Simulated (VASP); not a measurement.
# CsBr (Fm-3m) in VASP: further runs

One crystal, CsBr, is run at these levels: PBE, PBEsol; tasks: single point.

All numbers are computed with VASP 6.6.1; they aren't measurements. Logs are shortened: lines on timing, memory, paths and dates and some standing lists are left out, and cuts for length are marked.

## (1) The structure

The structure is cubic, space group Fm-3m (No. 225). The conventional cell has a = 7.322 Å, b = 7.322 Å, c = 7.322 Å, α = 90.00°, β = 90.00°, γ = 90.00°. Cs (site symmetry m-3m) has 6 Br at 3.66 Å as nearest neighbours. Br (site symmetry m-3m) has 6 Cs at 3.66 Å as nearest neighbours.

The cell comes from a database or a generator and needn't be the stable form of this composition.

## (2) Single point, PBE

Contents of run.py:

```python
from ase.calculators.vasp import Vasp
from ase.dft.bandgap import bandgap
from ase.io import read

atoms = read('POSCAR')
calc = Vasp(
    directory='calc',
    xc='pbe',
    pp='PBE',
    setups='recommended',
    prec='Accurate',
    encut=520,
    ediff=1e-06,
    ismear=0,
    sigma=0.05,
    lreal=False,
    lasph=True,
    nelm=60,
    algo='Normal',
    isif=2,
    lwave=False,
    lcharg=False,
    kpts=[6, 6, 6],
    gamma=True,
)
atoms.calc = calc

print('energy (eV):', atoms.get_potential_energy())
print('free energy (eV):', atoms.get_potential_energy(force_consistent=True))
print('forces (eV/A):')
print(atoms.get_forces())
print('stress (eV/A^3, Voigt):', atoms.get_stress())
print('Fermi level (eV):', calc.get_fermi_level())
gap, top, bottom = bandgap(calc)
print('band gap (eV):', gap, 'from (spin, k, band)', top, 'to', bottom)
```

Contents of POSCAR:

```
CsBr
1.0
    0.0000000000      3.6610350593      3.6610350593
    3.6610350593      0.0000000000      3.6610350593
    3.6610350593      3.6610350593      0.0000000000
Cs Br
1 1
Direct
    0.0000000000      0.0000000000      0.0000000000
    0.5000000000      0.5000000000      0.5000000000
```

Potentials or basis: VASP PAW PBE potentials, release 64 (Cs_sv, Br).

Command:

```
$ python run.py
```

What it wrote:

```text
energy (eV): -6.10178197
free energy (eV): -6.10178197
forces (eV/A):
[[-0. -0.  0.]
 [ 0.  0. -0.]]
stress (eV/A^3, Voigt): [-0.00209269 -0.00209269 -0.00209269 -0.         -0.          0.        ]
Fermi level (eV): -1.34159957
band gap (eV): 4.3301 from (spin, k, band) (0, np.int64(0), np.int64(7)) to (0, np.int64(0), np.int64(8))
```

OUTCAR:

```text
ENCUT = 520.000000
   EDIFF = 1.00e-06
   GGA = PE
   PREC = Accurate
   ISIF = 2
   ISMEAR = 0
   NELM = 60
   LASPH = .TRUE.
   LREAL = .FALSE.

 ion  position               nearest neighbor table
   1  0.000  0.000  0.000-
   2  0.500  0.500  0.500-

  LATTYP: Found a face centered cubic cell.
 ALAT       =     7.3220701186

  Lattice vectors:

 A1 = (   0.0000000000,   3.6610350593,   3.6610350593)
 A2 = (   3.6610350593,   0.0000000000,   3.6610350593)
 A3 = (   3.6610350593,   3.6610350593,   0.0000000000)

Analysis of symmetry for initial positions (statically):
=====================================================================
 Subroutine PRICEL returns:
 Original cell was already a primitive cell.

 Routine SETGRP: Setting up the symmetry group for a
 face centered cubic supercell.

 Subroutine GETGRP returns: Found 48 space group operations
 (whereof 48 operations were pure point group operations)
 out of a pool of 48 trial point group operations.

The static configuration has the point symmetry O_h .

Analysis of symmetry for dynamics (positions and initial velocities):
=====================================================================
 Subroutine PRICEL returns:
 Original cell was already a primitive cell.

 Routine SETGRP: Setting up the symmetry group for a
 face centered cubic supercell.

 Subroutine GETGRP returns: Found 48 space group operations
 (whereof 48 operations were pure point group operations)
 out of a pool of 48 trial point group operations.

The dynamic configuration has the point symmetry O_h .

[... 124 lines left out ...]
 maximum number of plane-waves:      2685
 NGX is ok and might be reduce to    40
   NGX = 19   NGY = 19   NGZ = 19

 number of electron      15.9999997 magnetization

 Free energy of the ion-electron system (eV)
  ---------------------------------------------------
  ext. energy  EPLUGINS =         0.00000000
  ---------------------------------------------------
  free energy    TOTEN  =        -6.10178197 eV

  energy without entropy =       -6.10178197  energy(sigma->0) =       -6.10178197

 E-fermi :  -1.3416     XC(G=0):  -6.9942

 val. band max:       -1.6036566311   @ k =   0.0000   0.0000   0.0000
 cond. band min:       2.7264059478   @ k =   0.0000   0.0000   0.0000
 fundamental gap:      4.3300625789
 Fermi energy:        -1.3415995732

 k-point     1 :       0.0000    0.0000    0.0000
  band No.  band energies     occupation
      1     -20.9888      2.00000
      2     -13.6312      2.00000
      3      -7.7506      2.00000
      4      -7.7506      2.00000
      5      -7.7506      2.00000
      6      -1.6037      2.00000
      7      -1.6037      2.00000
      8      -1.6037      2.00000
      9       2.7264      0.00000
     10       4.8588      0.00000
     11       4.8588      0.00000
     12       4.8588      0.00000
[... 211 lines left out ...]
 k-point    16 :      -0.3333    0.5000    0.1667
  band No.  band energies     occupation
      1     -20.9646      2.00000
      2     -13.6350      2.00000
      3      -7.9923      2.00000
      4      -7.9071      2.00000
      5      -7.7887      2.00000
      6      -1.9153      2.00000
      7      -1.7208      2.00000
      8      -1.6765      2.00000
      9       4.0987      0.00000
     10       5.6018      0.00000
     11       5.6234      0.00000
     12       6.6905      0.00000

------------------------ aborting loop because EDIFF is reached ----------------------------------------

  FORCE on cell =-STRESS in cart. coord.  units (eV):
  Direction    XX          YY          ZZ          XY          YZ          ZX
  --------------------------------------------------------------------------------------
  -------------------------------------------------------------------------------------
  Total        0.2053745      0.2053745      0.2053745      0.0000000      0.0000000      0.0000000
  in kB        3.3528605      3.3528605      3.3528605      0.0000000      0.0000000      0.0000000
  external PRESSURE =       3.3528605 kB  Pullay stress =       0.0000000 kB

 VOLUME and BASIS-vectors are now :
 -----------------------------------------------------------------------------
  energy-cutoff  :      520.00
  volume of cell :       98.14
      direct lattice vectors                 reciprocal lattice vectors
     0.000000000  3.661035059  3.661035059    -0.136573398  0.136573398  0.136573398
     3.661035059  0.000000000  3.661035059     0.136573398 -0.136573398  0.136573398
     3.661035059  3.661035059  0.000000000     0.136573398  0.136573398 -0.136573398

 POSITION                                       TOTAL-FORCE (eV/Angst)
 -----------------------------------------------------------------------------------
      0.00000      0.00000      0.00000        -0.000000     -0.000000      0.000000
      3.66104      3.66104      3.66104         0.000000      0.000000     -0.000000
 -----------------------------------------------------------------------------------
    total drift:                                0.000000     -0.000000      0.000000

  FREE ENERGIE OF THE ION-ELECTRON SYSTEM (eV)
  ---------------------------------------------------
  free  energy   TOTEN  =        -6.1017819707 eV

  energy  without entropy=       -6.1017819707  energy(sigma->0) =       -6.10178197
```

INCAR:

```text
ENCUT = 520.000000
SIGMA = 0.050000
EDIFF = 1.00e-06
ALGO = Normal
GGA = PE
PREC = Accurate
ISIF = 2
ISMEAR = 0
NELM = 60
LASPH = .TRUE.
LCHARG = .FALSE.
LWAVE = .FALSE.
LREAL = .FALSE.
```

It took 15 s on 1 thread of AMD EPYC 9R45 (Zen 5), shared host; peak memory 0.21 GiB.

What came out:

* Free energy: -6.1018 eV
* Pressure: 0.3 GPa
* Band gap on the k mesh: 4.33 eV, direct

Caveat: spin-orbit coupling is left out, which moves the levels of the heavy elements. Expect the measured gap to be larger: semilocal functionals such as PBE lack the derivative discontinuity.

## (3) Single point, PBEsol (atoms moved at random, drawn with an rms of 0.05 Å)

run.py, as its differences from that of step 2:

```diff
@@ -4,16 +4,16 @@
 
-atoms = read('POSCAR')
+atoms = read('CsBr.cif')
 calc = Vasp(
     directory='calc',
-    xc='pbe',
+    xc='pbesol',
     pp='PBE',
-    setups='recommended',
+    setups='minimal',
     prec='Accurate',
-    encut=520,
+    encut=500,
     ediff=1e-06,
     ismear=0,
-    sigma=0.05,
+    sigma=0.01,
     lreal=False,
     lasph=True,
-    nelm=60,
+    nelm=80,
     algo='Normal',
@@ -24,2 +24,3 @@
     gamma=True,
+    nbands=15,
 )
```

Contents of CsBr.cif:

```cif
data_CsBr
_cell_length_a 5.17748543
_cell_length_b 5.17748543
_cell_length_c 5.17748543
_cell_angle_alpha 60.00000000
_cell_angle_beta 60.00000000
_cell_angle_gamma 60.00000000
_space_group_name_H-M_alt 'P1'
_space_group_name_Hall 'P 1'
_space_group_IT_number 1
loop_
_space_group_symop_operation_xyz
'x,y,z'
loop_
_atom_site_label
_atom_site_type_symbol
_atom_site_symmetry_multiplicity
_atom_site_Wyckoff_symbol
_atom_site_fract_x
_atom_site_fract_y
_atom_site_fract_z
_atom_site_occupancy
Cs1 Cs 1 a -0.0035120000 0.0014610000 0.0041110000 1
Br1 Br 1 a 0.5005020000 0.4980900000 0.4989750000 1
```

Potentials or basis: VASP PAW PBE potentials, release 64 (Cs_sv, Br).

Command:

```
$ python run.py
```

What it wrote:

```text
energy (eV): -6.349644
free energy (eV): -6.349644
forces (eV/A):
[[-0.00086261 -0.01649309 -0.01574623]
 [ 0.00086261  0.01649309  0.01574623]]
stress (eV/A^3, Voigt): [ 3.41410518e-03  3.36867849e-03  3.39353513e-03 -3.10416463e-05
  7.38308115e-08  6.52212738e-07]
Fermi level (eV): -1.58967122
band gap (eV): 4.2054 from (spin, k, band) (0, np.int64(0), np.int64(7)) to (0, np.int64(0), np.int64(8))
```

OUTCAR:

```text
ENCUT = 500.000000
   EDIFF = 1.00e-06
   GGA = PS
   PREC = Accurate
   ISIF = 2
   ISMEAR = 0
   NELM = 80
   LASPH = .TRUE.
   LREAL = .FALSE.

 ion  position               nearest neighbor table
   1  0.996  0.001  0.004-
   2  0.501  0.498  0.499-

[... 632 lines left out ...]
  Total       -0.3350567     -0.3305986     -0.3330380     -0.0000640      0.0030464     -0.0000072
  in kB       -5.4699995     -5.3972179     -5.4370426     -0.0010451      0.0497340     -0.0001183
  external PRESSURE =      -5.4347534 kB  Pullay stress =       0.0000000 kB

 VOLUME and BASIS-vectors are now :
 -----------------------------------------------------------------------------
  energy-cutoff  :      500.00
  volume of cell :       98.14
      direct lattice vectors                 reciprocal lattice vectors
     5.177485430  0.000000000  0.000000000     0.193143953 -0.111511713 -0.078850688
     2.588742715  4.483833910  0.000000000     0.000000000  0.223023426 -0.078850688
     2.588742715  1.494611303  4.227399151     0.000000000  0.000000000  0.236552065

 POSITION                                       TOTAL-FORCE (eV/Angst)
 -----------------------------------------------------------------------------------
      5.17373      0.01270      0.01738        -0.000863     -0.016493     -0.015746
      5.17249      2.97913      2.10937         0.000863      0.016493      0.015746
 -----------------------------------------------------------------------------------
    total drift:                               -0.000057     -0.000033     -0.000009

  FREE ENERGIE OF THE ION-ELECTRON SYSTEM (eV)
  ---------------------------------------------------
  free  energy   TOTEN  =        -6.3496439986 eV

  energy  without entropy=       -6.3496439986  energy(sigma->0) =       -6.34964400
```

INCAR:

```text
ENCUT = 500.000000
SIGMA = 0.010000
EDIFF = 1.00e-06
ALGO = Normal
GGA = PS
PREC = Accurate
ISIF = 2
ISMEAR = 0
NBANDS = 15
NELM = 80
LASPH = .TRUE.
LCHARG = .FALSE.
LWAVE = .FALSE.
LREAL = .FALSE.
```

Run time: 85 s. Hardware: 1 thread of AMD EPYC 9R45 (Zen 5), shared host; peak memory 0.31 GiB.

What came out:

```
Free energy            : -6.3496 eV
Pressure               : -0.5 GPa
Largest force          : 0.023 eV/Å
Band gap on the k mesh : 4.21 eV, direct
```

Forces on the atoms (eV/Å):
```
Cs  -0.001 -0.016 -0.016
Br   0.001  0.016  0.016
```

Levels at points of the mesh, in eV from the valence-band top:
```csv
k point,band 6,band 7,band 8,band 9,band 10,band 11
"(0.00, 0.00, 0.00)",0.00,0.00,0.00,4.21,6.40,6.40
"(0.50, 0.00, 0.00)",-0.71,-0.35,-0.35,6.64,6.79,8.12
"(0.00, 0.50, 0.00)",-0.71,-0.35,-0.35,6.64,6.79,8.12
"(0.00, 0.00, 0.50)",-0.71,-0.35,-0.35,6.64,6.79,8.12
"(0.50, 0.50, 0.50)",-0.71,-0.35,-0.35,6.64,6.79,8.12
"(0.50, 0.50, 0.00)",-0.13,-0.03,-0.03,5.01,6.56,8.07
"(0.00, 0.50, 0.50)",-0.13,-0.03,-0.03,5.01,6.56,8.07
"(0.50, 0.00, 0.50)",-0.13,-0.03,-0.03,5.01,6.56,8.07
```

Caveat: the PAW data sets were made with another functional, which shifts forces and pressure a little; spin-orbit coupling is left out, which moves the levels of the heavy elements.

## (4) Single point, PBE

Contents of INCAR:

```
PREC = Accurate
ENCUT = 500
EDIFF = 1E-7
ISMEAR = 0
SIGMA = 0.1
LREAL = False
LASPH = True
NELM = 80
ALGO = Normal
ISIF = 2
LWAVE = False
LCHARG = False
GGA = PE
NBANDS = 15
```

Contents of KPOINTS:

```
Automatic mesh
0
Gamma
  6 6 6
```

POSCAR, as its differences from that of step 2:

```diff
@@ -7,4 +7,4 @@
 1 1
-Direct
+Cartesian
     0.0000000000      0.0000000000      0.0000000000
-    0.5000000000      0.5000000000      0.5000000000
+    3.6610350593      3.6610350593      3.6610350593
```

Command:

```
$ cat potpaw_PBE.64/Cs_sv/POTCAR potpaw_PBE.64/Br/POTCAR > POTCAR
$ mpirun -np 1 vasp_std > vasp.out
```

Run time: 41 s. Hardware: 1 thread of Intel Xeon Platinum 8175M at 2.50GHz (Skylake/Cascade Lake), shared host; peak memory 0.24 GiB.

The run converged. Its results:

| Item | Value |
| --- | --- |
| Free energy | -6.1018 eV |
| Pressure | 0.3 GPa |
| Band gap on the k mesh | 4.33 eV, direct |

Levels at points of the mesh, in eV from the valence-band top:
```
           k point  band 5  band 6  band 7  band 8  band 9  band 10  band 11  band 12
(0.00, 0.00, 0.00)   -6.15    0.00    0.00    0.00    4.33     6.46     6.46     6.46
(0.50, 0.00, 0.00)   -6.15   -0.69   -0.34   -0.34    6.71     6.90     8.15     8.15
(0.50, 0.50, 0.00)   -6.26   -0.12   -0.03   -0.03    5.09     6.66     8.12     8.61
```

Caveat: spin-orbit coupling is left out, which moves the levels of the heavy elements.

## (5) Summary

| level | cell | cutoff (eV) | smearing | gap on the mesh (eV) | pressure (GPa) |
| --- | --- | --- | --- | --- | --- |
| PBE | as given | 520 | gaussian 0.05 eV | 4.33 | 0.3 |
| PBEsol | atoms moved at random, drawn with an rms of 0.05 Å | 500 | gaussian 0.01 eV | 4.21 | -0.5 |
| PBE | as given | 500 | gaussian 0.1 eV | 4.33 | 0.3 |

Alike in all rows: task single point; potentials or basis VASP PAW PBE potentials, release 64 (Cs_sv, Br); no spin polarisation; k mesh 6 × 6 × 6.

Caveats: spin-orbit coupling is left out, which moves the levels of the heavy elements; the PAW data sets were made with another functional, which shifts forces and pressure a little (some runs).

Total energies depend on the potentials used, so only differences within one code and one set of settings carry meaning.
